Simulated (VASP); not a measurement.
A run of VASP 6.6.1 is set up as follows.

File POSCAR:

```
TiS
1.0
    3.2671707815      0.0000000000      0.0000000000
   -1.6335853908      2.8294528953      0.0000000000
    0.0000000000      0.0000000000      3.2170621100
Ti S
1 1
Cartesian
    1.6335853909      0.9431509650      0.0000000000
    0.0000000000      0.0000000000      1.6085310550
```

INCAR.step1

```
  PREC = Accurate
  ENCUT = 580
  EDIFF = 1E-8
  ISMEAR = -1
  SIGMA = 0.05
  LREAL = F
  LASPH = T
  NELM = 80
  ALGO = Normal
  ISIF = 3
  LWAVE = F
  LCHARG = F
  LMAXMIX = 4
  LDAU = T
  LDAUTYPE = 2
  LDAUL = 2 -1
  LDAUU = 2 0
  LDAUJ = 0 0
  LDAUPRINT = 1
  GGA = RP
  IVDW = 12
  IBRION = 2
  NSW = 40
  EDIFFG = -0.002
```

The input INCAR.step2:

```
  PREC = Accurate
  ENCUT = 580
  EDIFF = 1E-8
  ISMEAR = -1
  SIGMA = 0.05
  LREAL = F
  LASPH = T
  NELM = 80
  ALGO = Normal
  ISIF = 2
  LWAVE = F
  LCHARG = F
  LMAXMIX = 4
  LDAU = T
  LDAUTYPE = 2
  LDAUL = 2 -1
  LDAUU = 2 0
  LDAUJ = 0 0
  LDAUPRINT = 1
  GGA = RP
  IVDW = 12
  IBRION = 6
  NFREE = 2
  POTIM = 0.015
  NSW = 1
```

KPOINTS

```
regular mesh
0
Gamma
  7 7 6
```

Potentials or basis: VASP PAW PBE potentials, release 64 (Ti, S).

The run is started by

```console
$ cat potpaw_PBE.64/Ti/POTCAR potpaw_PBE.64/S/POTCAR > POTCAR
$ cp INCAR.step1 INCAR
$ mpirun -np 1 vasp_std > vasp.out
$ cp CONTCAR POSCAR
$ cp INCAR.step2 INCAR
$ mpirun -np 1 vasp_std > vasp.out
```

Estimate the highest phonon frequency at Γ, LO-TO splitting left out.

480 cm⁻¹.

What does it give for the dispersion energy per atom?

-3.128 eV.

Predict the relaxed cell.

a = 3.038 Å, b = 3.038 Å, c = 3.171 Å, α = 90.00°, β = 90.00°, γ = 120.00°.

Estimate the space group after relaxing (to 0.05 Å).

P-6m2 (No. 187).

Predict the relaxed volume.

12.67 Å³/atom.

Final structure:
```
CELL_PARAMETERS angstrom
3.03789 0.00000 0.00000
-1.51895 2.63089 0.00000
0.00000 0.00000 3.17145
ATOMIC_POSITIONS crystal
Ti 0.66667 0.33333 0.00000
S 0.00000 0.00000 0.50000
```

Caveat: the PAW data sets were made with another functional, which shifts forces and pressure a little.

The RPBE+D3(BJ)+U phonon run behind this took 3.1 min of wall time on one MPI rank of Intel Xeon Platinum 8559C (Emerald Rapids). The host was shared with other jobs.
